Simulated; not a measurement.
SnAs: band structure with revPBE

SnAs:

```xyz
2
Lattice="0.0000 2.8405 2.8405 2.8405 0.0000 2.8405 2.8405 2.8405 0.0000" Properties=species:S:1:pos:R:3 pbc="T T T"
Sn    0.0000    0.0000    0.0000
As    2.8405    2.8405    2.8405
```

```
Program                             : unnamed code
Task                                : band structure
Functional                          : revPBE
Potentials or basis                 : built-in PAW
Cutoff                              : 420 eV (not typed: the program's choice for these potentials)
k mesh                              : 8 × 8 × 8
Occupations                         : fermi-dirac, width 0.05 eV
Spin                                : no spin polarisation
Path                                : [["G", "X", "W", "K", "G", "L", "U", "W", "L", "K"], ["U", "X"]]
Points for each segment of the path : 14
```

```yaml
Pressure: 6.1 GPa
Band_gap_on_the_k_mesh: none (metal or under the smearing width)
```

Levels at the corners of the path, in eV from the Fermi level:
```tsv
point	band 12	band 13	band 14	band 15	band 16	band 17	band 18	band 19
Γ	-2.37	-1.08	-1.08	-1.08	5.68	5.68	5.68	6.07
X	-5.91	-5.41	-3.34	-3.34	2.75	7.81	7.81	9.38
W	-7.04	-4.90	-4.90	1.01	2.31	6.08	6.08	9.13
K	-7.18	-5.38	-2.69	-1.74	4.62	5.21	6.38	7.96
Γ	-2.37	-1.08	-1.08	-1.08	5.68	5.68	5.68	6.07
L	-8.53	-0.60	-0.60	1.00	1.44	1.44	2.60	10.07
U	-7.18	-5.38	-2.69	-1.74	4.62	5.21	6.38	7.96
W	-7.04	-4.90	-4.90	1.01	2.31	6.08	6.08	9.13
L	-8.53	-0.60	-0.60	1.00	1.44	1.44	2.60	10.07
K	-7.18	-5.38	-2.69	-1.74	4.62	5.21	6.38	7.96
U	-7.18	-5.38	-2.69	-1.74	4.62	5.21	6.38	7.96
X	-5.91	-5.41	-3.34	-3.34	2.75	7.81	7.81	9.38
```

Run time: 2.3 s on 2 threads of Arm Neoverse V1, on a shared host, peak memory 0.33 GiB.

Caveat: spin-orbit coupling is left out, which moves the levels of the heavy elements; the PAW data sets come from PBE, with cores solved anew for the run's functional, which leaves a small shift of forces and pressure.
